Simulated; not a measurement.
**Where the states of K2S lie**

```
K S
1.0
     2.54698   -4.38580    0.00000
     2.54698    4.38580    0.00000
     0.00000    0.00000    6.52940
K S
4 2
Direct
  0.34300 0.65700 0.25000
  0.65700 0.34300 0.75000
  0.00000 0.00000 0.00000
  0.00000 0.00000 0.50000
  0.65900 0.34100 0.25000
  0.34100 0.65900 0.75000
```

The cell comes from COD entry 1535958, which wasn't checked; take it as a given geometry.

Method: DFT, PBE, all-electron LAPW, scalar-relativistic.

Numerical set-up: a Γ-centred 5×5×4 k mesh, Fermi–Dirac smearing of 0.03 eV, basis error target 0.5 meV/atom, no spin polarisation.

States per eV and cell, averaged over 0.4 eV, from -1.8 to 4.0 eV, with energies (bin centres) from the valence-band top; empty bins are left out. The partial columns, the largest 3 alone, are projections on Löwdin-orthogonalised atomic shells (those that the program's projection atoms carry: the occupied ones and, for some elements, an empty d or f shell; other empty shells have no column), summed over atoms of an element. Weights on diffuse s and p shells depend on that basis and aren't pure angular character.

```tsv
E (eV)	total	S 3p	K 4s	K 3p
-1.7	2.13	1.66	0.38	0.03
-1.3	7.64	6.28	0.97	0.11
-0.9	10.74	9.86	0.30	0.19
-0.5	9.27	8.73	0.10	0.10
-0.1	0.22	0.21	0.00	0.00
3.1	0.06	0.00	0.03	0.00
3.5	0.72	0.06	0.39	0.01
3.9	2.30	0.18	1.23	0.02
```

(1) Which of the resolved shells contributes most in the top eV of the valence band?

Answers

(1) S 3p, with 94 % of all states there; K 4s follows with 1 %.

Cost: the run behind this (6 atoms in its input) needed 34 s (wall time) on 2 threads (processor not recorded). The program was a development build.
